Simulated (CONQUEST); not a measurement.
The system is CdS.

```
Cd S
1.0
     3.89368    0.00000    0.00000
     0.00000    3.89368    0.00000
     0.00000    0.00000    5.50649
Cd S
2 2
Cartesian
  0.0000 0.0000 0.0000
  1.9468 1.9468 2.7532
  0.0000 0.0000 2.7532
  1.9468 1.9468 0.0000
```

Measurements of this composition are mostly on another form, of space group No. 186.

```yaml
Program: CONQUEST 1.3
Task: single point
Functional: PBE
Potentials_or_basis: PseudoDojo NC PBE, DZP, grid cutoff 120 Ha
k_mesh: 7 × 7 × 5
Occupations: fermi-dirac, width 0.05 eV
Spin: no spin polarisation
```

On this cell: pressure 0.6 GPa; largest force zero by symmetry; band gap on the k mesh 0.24 eV.

The same run follows on a disturbed copy (atoms moved at random, drawn with an rms of 0.05 Å):

```
CELL_PARAMETERS angstrom
3.89368 0.00000 0.00000
0.00000 3.89368 0.00000
0.00000 0.00000 5.50649
ATOMIC_POSITIONS crystal
Cd 0.00395 0.01354 0.99081
Cd 0.50395 0.51354 0.49081
S 0.49480 0.50343 0.99740
S 0.99480 0.00343 0.49740
```

Problem. What does the disturbed cell give?

Solution. The energy moves by +2.0 meV/atom; pressure 0.4 GPa; largest force 0.098 eV/Å; band gap on the k mesh 0.25 eV.

Forces on the atoms (eV/Å):
```
Cd  -0.060 -0.054  0.055
Cd  -0.060 -0.054  0.055
S    0.056  0.051 -0.035
S    0.056  0.051 -0.035
```

The forces don't sum to zero, so they hold noise of the program's grid.

Caveats: the box holds several primitive cells, so bands are folded and the points are those of the box's own zone; an odd mesh through Γ misses points on the zone boundary, where band edges often lie; the basis of atomic orbitals isn't converged, which shifts pressures, moduli and gaps; the run breaks the cell's symmetry a little (some runs).

Two timed runs behind this (PBE single point) needed 42 s of wall time each, on one thread of Intel Xeon Platinum 8375C (Ice Lake). Launch command: `Conquest`. The hosts were shared, so the times are rough.
